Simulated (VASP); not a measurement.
CaHCl under changes of volume

One of the cells (15.324 Å³/atom); the others are scaled copies at fixed shape and fractional positions:

```xyz
6
Lattice="3.7300 0.0000 0.0000 0.0000 3.7300 0.0000 0.0000 0.0000 6.6085" Properties=species:S:1:pos:R:3 pbc="T T T"
Ca    1.8650    0.0000    5.3096
Ca    0.0000    1.8650    1.2989
Cl    1.8650    0.0000    2.3148
Cl    0.0000    1.8650    4.2936
H     1.8650    1.8650    0.0000
H     0.0000    0.0000    0.0000
```

| Item | Value |
| --- | --- |
| Program | VASP 6.6.1 |
| Functional | LDA |
| Potentials or basis | VASP PAW LDA potentials, release 64 (Ca_sv, Cl, H) |
| Cutoff | 520 eV |
| k mesh | 6 × 6 × 4 |
| Occupations | gaussian, width 0.02 eV |
| Spin | no spin polarisation |

```tsv
volume (Å³/atom)	energy over the lowest point (meV/atom)	pressure (GPa)	gap on the mesh (eV)	largest force (eV/Å)
14.711	?	?	?	?
15.017	1.15	1.1	3.42	0.013
15.324	0.00	-0.1	3.43	0.001
15.630	1.08	-1.2	3.44	0.012
15.937	4.16	-2.2	3.44	0.024
```

Problem. What does the run at 14.711 Å³/atom give?

Solution. Energy over the lowest point 4.76 meV/atom; pressure 2.5 GPa; gap on the mesh 3.41 eV; largest force 0.027 eV/Å.

Worked out: A Birch-Murnaghan fit of order 2 (a polynomial in V^(-2/3)) to the other rows has its minimum at 15.32 Å³/atom with B0 = V·E''(V) = 58 GPa at fixed shape and positions, which overstates the stiffness. It gives 4.74 meV/atom at 14.711 Å³/atom, against the run's 4.76, and -dE/dV = 2.6 GPa, against 2.5. A straight line through the other rows of the gap, of slope 0.354 eV per unit of ln V, extrapolates to 3.41 eV, against the run's 3.41.

Energies are extrapolated to zero smearing.

A mesh can miss the band edges.

Time and hardware: 5 timed runs behind this (LDA equation of state; inputs of 6 atoms) took 20 to 26 s of wall time each (median 23 s), on 2 MPI ranks of AMD EPYC 7R43 (Zen 3). Launch command: `mpirun -np 2 vasp_std > vasp.out`. The hosts were shared with other jobs, which can slow a run.
